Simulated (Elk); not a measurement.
# Core levels of YbSb

```
CELL_PARAMETERS angstrom
0.00000 3.19058 3.19058
3.19058 0.00000 3.19058
3.19058 3.19058 0.00000
ATOMIC_POSITIONS crystal
Yb 0.00000 0.00000 0.00000
Sb 0.50000 0.50000 0.50000
```

Atom numbers follow the list: Yb1, Sb2.

The cell is the one relaxed in the Materials Project (mp-1916), not relaxed further here; entries there can be hypothetical.

Where the f shell is localised, expect the real compound to differ from this run without U.

Method: DFT, PBE, all-electron APW+lo, Dirac cores, scalar-relativistic bands in Elk 11.2.3 with local patches.

Sampling and basis: a Γ-centred 9×9×9 k mesh, Fermi–Dirac smearing of 0.0272 eV, R·Kmax = 8 on the mean sphere radius, lmax = 10, no spin polarisation; no run of a second program bears this one out, and levels, gaps and moments can depend on Elk's basis and start.

Levels are Kohn–Sham eigenvalues in eV below the Fermi level. Cores are solved by the Dirac equation on point nuclei, without Breit or QED terms; the bands are scalar-relativistic. These are initial-state values: measured binding energies are usually larger (except deep s levels of the heaviest atoms), while splittings and shifts carry over better.

Sb2 (sphere radius 2.60 bohr, 49.10 e inside): 1s 30279.3, 2s 4601.2, 2p1/2 4304.1, 2p3/2 4052.2, 3s 897.34, 3p1/2 775.92, 3p3/2 729.46, 3d3/2 515.16, 3d5/2 505.50, 4s 142.76, 4p1/2 101.71, 4p3/2 93.13

Problem. List the core levels of Yb1.

Solution. 1s 61166.9, 2s 10355.0, 2p1/2 9875.6, 2p3/2 8828.4, 3s 2332.4, 3p1/2 2121.1, 3p3/2 1898.82, 3d3/2 1539.70, 3d5/2 1491.15, 4s 457.06, 4p1/2 371.58, 4p3/2 321.22, 4d3/2 180.76, 4d5/2 171.58.

Problem. What are the spin–orbit splittings of the core shells of Yb1?

Solution. 2p 1047.2 eV, 3p 222.3 eV, 3d 48.5 eV, 4p 50.4 eV, 4d 9.2 eV.

Shifts from these values (positive: deeper below the Fermi level) under changes of the run:

```tsv
change	Yb1 1s (eV)	Yb1 4d5/2 (eV)	Sb2 1s (eV)	Sb2 4p3/2 (eV)
volume scaled by 0.98	0.00	+0.01	-0.01	0.00
functional LDA	-53.95	-0.40	-35.10	-0.37
volume scaled by 1.02	0.00	-0.01	+0.01	0.00
functional PBEsol	-23.67	-0.18	-15.61	-0.17
```

Run times: 5 timed runs behind this (inputs of 2 atoms) needed 42 s to 2.5 min of wall time each (median 60 s), on one thread of Arm Neoverse N1 (where recorded). Launch command of the longest: `OMP_NUM_THREADS=1 elk`. Some hosts were shared, so the times are rough.
